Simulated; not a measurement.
**TiRh (Pm-3m), stationary points along a deformation path**

The calculation used an electronic-structure code, DFT PBE, scalar-relativistic, plane waves, PAW. Cutoff 420 eV, Γ-centred 18×18×18 k-points, Gaussian smearing of 0.15 eV. No spin polarisation. Energies are free energies at this smearing, counted from the undisturbed cell; pressure is positive in compression.

The starting cell (as given, not relaxed at this level; it stands at -0.9 GPa, and it needn't be the usual structure):

```xyz
2
Lattice="3.1152 0.0000 0.0000 0.0000 3.1152 0.0000 0.0000 0.0000 3.1152" Properties=species:S:1:pos:R:3 pbc="T T T"
Ti    1.5576    1.5576    1.5576
Rh    0.0000    0.0000    0.0000
```

At fixed volume and fractional coordinates, lengths along (0.000, 0.000, 1.000) are scaled against those across it; ρ is that ratio over its starting value. V = 15.116 Å³/atom. Δσ is the stress along the axis less the mean stress across it (compression positive).

| ρ | ΔE (meV/atom) | Δσ (GPa) | space group |
| --- | --- | --- | --- |
| 0.707 | 430.7 | 51.34 | P4/mmm |
| 0.780 | 166.4 | 33.15 | P4/mmm |
| 0.850 | 35.9 | 15.36 | P4/mmm |
| 1.000 | 0.0 | 0.00 | Pm-3m |
| 1.200 | -12.1 | -4.46 | P4/mmm |
| 1.300 | 33.8 | -13.65 | P4/mmm |
| 1.414 | 127.8 | -21.03 | P4/mmm |

Q: How does the stress give the slope of the energy, and where is the energy stationary?

A: Along the path d ln(length) is 2/3 d ln ρ on the axis and −1/3 d ln ρ across it, so dE/d ln ρ = −(2/3) V Δσ: the energy falls with ρ where Δσ is positive. Δσ vanishes or changes sign at ρ = 1.000 (Pm-3m), a stationary point at 0.0 meV/atom; between ρ = 1.000 and 1.200, at least one minimum (the energy falls over this step, yet the slope at ρ = 1.200 points the other way). Pairs of stationary points between two samples would go unseen, and could change a minimum read from distant neighbours into a maximum. At ρ = 1.000 the cell is cubic, where symmetry alone makes the stress isotropic and the slope zero.

Q: Is the start the lowest point of the path?

A: No: ρ = 1.200 lies 12.1 meV/atom lower, with no sampled rise above the start on the way. Volume and inner coordinates are held, so a relaxed structure there would lie lower still.

In a metal these slopes depend on the k mesh and the smearing.

Run times: 7 of the runs behind this (PBE single point; inputs of 2 atoms) needed 6.3 to 20 s of wall time each (median 17 s), on one thread (processor not recorded). The program was a development build.
